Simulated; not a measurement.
NaHg2 under strains and displacements

The calculation used DFT PBE, scalar-relativistic, plane waves, PAW.

Cutoff 420 eV; k points 9×9×12 on the computed 3-atom cell (Γ-centred); Gaussian smearing, width 0.10 eV; no spin polarisation.

Reference cell:

```xyz
3
Lattice="5.0290 0.0000 0.0000 -2.5145 4.3552 0.0000 0.0000 0.0000 3.2304" Properties=species:S:1:pos:R:3 pbc="T T T"
Na    0.0000    0.0000    0.0000
Hg    0.0000    2.9035    1.6152
Hg    2.5145    1.4517    1.6152
```

Each variant moves atoms of this cell by the vectors given, if any (Å), and then applies a symmetric strain (tensor components, Cartesian axes). The reference cell isn't relaxed at this level. Energies are per atom at zero smearing, counted from the lowest variant. Pressure is positive in compression.

1. strain (xx yy zz yz xz xy, %) -0.15 -0.15 -9.15 0.00 0.00 0.00; moves: Na1 (0.000, 0.000, -0.131); Hg2 (0.000, 0.000, -0.079); Hg3 (0.000, 0.000, 0.210)
2. strain (xx yy zz yz xz xy, %) -4.54 -4.54 4.46 0.00 0.00 0.00; moves: Na1 (0.000, 0.000, -0.130); Hg2 (0.000, 0.000, -0.080); Hg3 (0.000, 0.000, 0.210)
3. no strain; moves: Na1 (0.000, 0.000, 0.045)
4. strain (xx yy zz yz xz xy, %) -0.02 -0.02 1.48 0.00 0.00 0.00; moves: Na1 (0.000, 0.000, -0.012); Hg2 (0.000, 0.000, -0.029); Hg3 (0.000, 0.000, 0.041)
5. no strain; moves: Hg3 (0.090, 0.000, 0.000)

| variant | ΔE (meV/atom) | P (GPa) | largest force (eV/Å) | gap on mesh (eV) | space group |
| --- | --- | --- | --- | --- | --- |
| 1 | 85.0 | 7.10 | 0.17 | 0 | P3m1 |
| 2 | 76.5 | 6.61 | 0.27 | 0 | P3m1 |
| 3 | ? | ? | ? | ? | ? |
| 4 | 0.0 | 2.38 | 0.02 | 0 | P3m1 |
| 5 | 8.4 | 2.91 | 0.40 | 0 | Pm |

**Question.** Give the withheld rows.

**Answer.**
```tsv
variant	ΔE (meV/atom)	P (GPa)	largest force (eV/Å)	gap on mesh (eV)	space group
3	2.7	2.78	0.04	0	P6mm
```

Spin-orbit coupling is left out, which matters for the bands of heavy elements.

Timing: 5 timed runs behind this (PBE single point; inputs of 3 atoms) took 11 to 39 s of wall time each (median 16 s), on one thread (processor not recorded). The program was a development build.
